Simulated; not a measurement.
# NaBH4: Core-electron binding energies

Cell: a Materials Project structure (computed, not necessarily an observed phase), repeated to a supercell; a hole's nearest image is 6.0 Å away.

Space group P-42_1c (No. 114); a = 4.2763, c = 5.7988 Å.

```
site  Wyckoff  site symmetry       x       y       z
 Na1       2a           -4..  0.5000  0.5000  0.5000
  B5       2b           -4..  0.5000  0.5000  0.0000
  H9       8e              1  0.7668  0.9914  0.3793
```

One atom of each set is listed; the run and its k-mesh use a cell of 24 atoms with edges of 7.21, 7.21, 6.05 Å.

All values are calculated (DFT, PBE, plane waves and PAW, scalar-relativistic, 420 eV cutoff, Γ-centred 4×4×4 k-points, fixed occupations), not measured.

Each value is a total-energy difference between the cell with one core hole and the ground state (ΔSCF), counted from the top of the valence band. The cell with the hole is spin-polarised, as the shell with the hole is left with one unpaired spin. The periodic images are corrected with the calculated ε∞ = 2.58, 2.58, 2.52.

**Question.** What binding energies does the calculation give for Na 1s, B 1s?

**Answer.** 

| line | atom | first shell | E_B (eV) |
| --- | --- | --- | --- |
| Na 1s | 1 | 12 H at 2.42–2.55 Å | 1068.5 |
| B 1s | 5 | 4 H at 1.22 Å | 184.8 |

The program doubts some values: the hole's higher moments are large; the cell is too small to check the potential alignment. Absolute PBE values can be off by an eV or more. Multiplets, satellites and widths aren't calculated.

The run behind this (24 atoms in its input) took 57 s on one thread of Intel Xeon Platinum 8488C (Sapphire Rapids). Launch command: `dft run input.yaml --threads 1 --pin off --max-ram 2560MiB --backend cpu --events-out ev --progress --plain --runs-dir out`. The host was shared, and the program was a development build.
